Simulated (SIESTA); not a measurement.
Cu3Pt under changes of volume

One of the cells (12.766 Å³/atom); the others are scaled copies at fixed shape and fractional positions:

```
Pt Cu
1.0
     3.71000    0.00000    0.00000
     0.00000    3.71000    0.00000
     0.00000    0.00000    3.71000
Pt Cu
1 3
Direct
  0.00000 0.00000 0.00000
  0.50000 0.50000 0.00000
  0.50000 0.00000 0.50000
  0.00000 0.50000 0.50000
```

```yaml
Program: SIESTA 5.4.2
Functional: LDA
Potentials_or_basis: PseudoDojo 0.4 standard (LDA files)
Basis: DZP (energy shift 0.003 Ry; two zetas on semicore shells)
Grid_cutoff: 800 Ry
Energy_shift: 0.003 Ry
k_mesh: 7 × 7 × 7
Occupations: fermi-dirac, width 0.05 eV
Spin: no spin polarisation
```

```tsv
volume (Å³/atom)	energy over the lowest point (meV/atom)	pressure (GPa)
12.000	0.00	0.0
12.256	3.67	-4.6
12.511	14.10	-8.4
12.766	30.28	-11.9
13.022	51.71	-14.9
13.277	77.61	-17.6
13.532	?	?
```

Task: What does the run at 13.532 Å³/atom give?

Result: Energy over the lowest point 107.60 meV/atom; pressure -20.0 GPa.

Worked out: A Birch-Murnaghan fit of order 3 (a polynomial in V^(-2/3)) to the other rows has its minimum at 12.00 Å³/atom, just outside them, with B0 = V·E''(V) = 224 GPa and B' = 5.1. It gives 107.43 meV/atom at 13.532 Å³/atom, against the run's 107.60, and -dE/dV = -19.9 GPa, against -20.0.

Energies are extrapolated to zero smearing.

Caveats: short orbitals over semicore shells can move pressures by several GPa; the basis of atomic orbitals isn't converged, which shifts pressures, moduli and gaps.

Cost: 7 timed runs behind this (LDA single point; inputs of 4 atoms) took 55 to 71 s of wall time each (median 58 s), on one thread of Intel Xeon 6975P-C (Granite Rapids). Launch command of the longest: `siesta Cu3Pt.fdf > Cu3Pt.out 2>&1`. The hosts were shared with other jobs, which can slow a run.
